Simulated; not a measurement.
Wanted: the native input for a run.

| Item | Value |
| --- | --- |
| Task | density of states |
| Functional | revPBE |
| Potentials or basis | built-in PAW |
| Cutoff | 450 eV |
| Density cutoff | 1801 eV |
| k mesh | 12 × 12 × 12 |
| Occupations | cold, width 0.025 eV |
| Spin | no spin polarisation |

TiH2:

```
CELL_PARAMETERS angstrom
-1.71978 1.71978 2.29824
1.71978 -1.71978 2.29824
1.71978 1.71978 -2.29824
ATOMIC_POSITIONS crystal
Ti 0.00000 0.00000 0.00000
H 0.25000 0.75000 0.50000
H 0.75000 0.25000 0.50000
```

The cell isn't the ideal one: volume scaled by 1.25.

These files were run (other wordings do the same):

input.yaml

```yaml
crystal:
  lattice:
    - [-1.7197774913, 1.7197774913, 2.2982432056]
    - [1.7197774913, -1.7197774913, 2.2982432056]
    - [1.7197774913, 1.7197774913, -2.2982432056]
  atoms:
    - { symbol: Ti, position: [0.0, 0.0, 0.0] }
    - { symbol: H, position: [0.25, 0.75, 0.5] }
    - { symbol: H, position: [0.75, 0.25, 0.5] }
hamiltonian:
  xc: revpbe
  pseudopotentials: { kind: paw, core: large }
kpoints:
  mp_grid: { grid: [12, 12, 12] }
scf:
  occupations: { method: cold, width: 0.025 }
  n_extra_bands: 7
  mixing: { preconditioner: kerker }
output:
  forces: true
  stress: true
  eigenvalues: true
  dos: { projected: false, de: 0.05, nscf_kmesh: { grid: [18, 18, 18] } }
basis:
  ecutwfc: "33.1 Ry"
```

Potentials or basis: built-in PAW.

Run with:

```bash
$ dft run input.yaml --threads 2 --pin off --max-ram 5120MiB --backend cpu --events-out ev --progress --plain --runs-dir out
```

It gave:

The pressure is -19.0 GPa and the band gap on the k mesh is none (metal or under the smearing width). The density of states at the Fermi level is 1.60 states/eV per cell.

Caveat: the PAW data sets come from PBE, with cores solved anew for the run's functional, which leaves a small shift of forces and pressure.

Run time: 4.9 s on 2 threads of Intel(R) Xeon(R) Platinum 8375C CPU @ 2.90GHz (Ice Lake), on a shared host, peak memory 0.4 GiB.
